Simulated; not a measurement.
Write the native input for the program that does the following.

```yaml
Task: single point
Functional: PBEsol
Potentials_or_basis: built-in PAW
Cutoff: "420 eV (not typed: the program's choice for these potentials)"
k_mesh: 5 × 5 × 5
Occupations: fermi-dirac, width 0.05 eV
Spin: no spin polarisation
Hubbard_terms: Ir d U = 8 eV
Hubbard_projectors: ortho-atomic (the default)
Double_counting: fll (the default)
```

Crystal: IrO2.

```
Ir O
1.0
     4.90337    0.00000    0.00000
     0.00000    4.90337    0.00000
     0.00000    0.00000    4.90337
Ir O
4 8
Cartesian
  0.0000 0.0000 0.0000
  0.0000 2.4517 2.4517
  2.4517 0.0000 2.4517
  2.4517 2.4517 0.0000
  1.7155 1.7155 1.7155
  3.1879 4.1672 0.7362
  0.7362 3.1879 4.1672
  4.1672 0.7362 3.1879
  3.1879 3.1879 3.1879
  1.7155 0.7362 4.1672
  4.1672 1.7155 0.7362
  0.7362 4.1672 1.7155
```

Measurements of this composition are mostly on another form, of space group No. 136.

These files were run (other wordings do the same):

input.yaml

```yaml
crystal:
  lattice:
    - [4.9033745779, 0.0, 0.0]
    - [0.0, 4.9033745779, 0.0]
    - [0.0, 0.0, 4.9033745779]
  atoms:
    - { symbol: Ir, position: [0.0, 0.0, 0.0] }
    - { symbol: Ir, position: [0.0, 0.5, 0.5] }
    - { symbol: Ir, position: [0.5, 0.0, 0.5] }
    - { symbol: Ir, position: [0.5, 0.5, 0.0] }
    - { symbol: O, position: [0.34986536, 0.34986536, 0.34986536] }
    - { symbol: O, position: [0.65013464, 0.84986536, 0.15013464] }
    - { symbol: O, position: [0.15013464, 0.65013464, 0.84986536] }
    - { symbol: O, position: [0.84986536, 0.15013464, 0.65013464] }
    - { symbol: O, position: [0.65013464, 0.65013464, 0.65013464] }
    - { symbol: O, position: [0.34986536, 0.15013464, 0.84986536] }
    - { symbol: O, position: [0.84986536, 0.34986536, 0.15013464] }
    - { symbol: O, position: [0.15013464, 0.84986536, 0.34986536] }
hamiltonian:
  xc: pbesol
  pseudopotentials: { kind: paw }
  hubbard: { sites: [{ species: Ir, l: d, u_eff: 8.0 }] }
kpoints:
  mp_grid: { grid: [5, 5, 5] }
scf:
  occupations: { method: fermi_dirac, width: 0.05 }
output:
  forces: true
  stress: true
  eigenvalues: true
```

Potentials or basis: built-in PAW.

Command:

```sh
$ dft run input.yaml --threads 4 --pin off --max-ram 11264MiB --backend cpu --events-out ev --progress --plain --runs-dir out
```

Results of the run:

```json
{
 "Pressure": "-0.4 GPa",
 "Largest force": "0.328 eV/Å",
 "Band gap on the k mesh": "none (metal or under the smearing width)"
}
```

Caveat: the pressure holds a Pulay correction of +0.9 GPa for the finite cutoff; U without spin polarisation on a metal has little footing; the PAW data sets come from PBE, with cores solved anew for the run's functional, which leaves a small shift of forces and pressure.

Wall time 2.6 s on 4 threads of Arm Neoverse V1, on a shared host, peak memory 0.54 GiB.
